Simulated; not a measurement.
The system is SbAs.

```xyz
2
Lattice="2.0327 1.1736 3.7166 -2.0327 1.1736 3.7166 0.0000 -2.3472 3.7166" Properties=species:S:1:pos:R:3 pbc="T T T"
Sb    0.0000    0.0000    8.5954
As    0.0000    0.0000    2.5544
```

The cell is a database's computed one.

Program: an electronic-structure code. Alike in all runs: task band structure; potentials or basis built-in PAW; no spin polarisation; cell as given; k mesh 4 × 4 × 4; cutoff (eV) 420; smearing fermi-dirac 0.05 eV; the mesh is coarse, so values aren't converged.

**Question.** Order these runs on this cell by their pressure, lowest first.
A. level HF
B. level HSE06
C. level HSEsol

**Answer.** C (-3.1 GPa), B (-1.3 GPa), A (2.8 GPa).

Caveats: all runs use coarse meshes; the PAW data sets come from PBE, with cores solved anew for the run's functional, which leaves a small shift of forces and pressure; the thresholds are loose for stress.

Time and hardware: 3 timed runs behind this (inputs of 2 atoms) took 5 to 6 min of wall time each, on 2 threads of Intel Xeon at 2.5 GHz (Skylake/Cascade Lake). The hosts were shared, so the times are rough. The program was a development build.
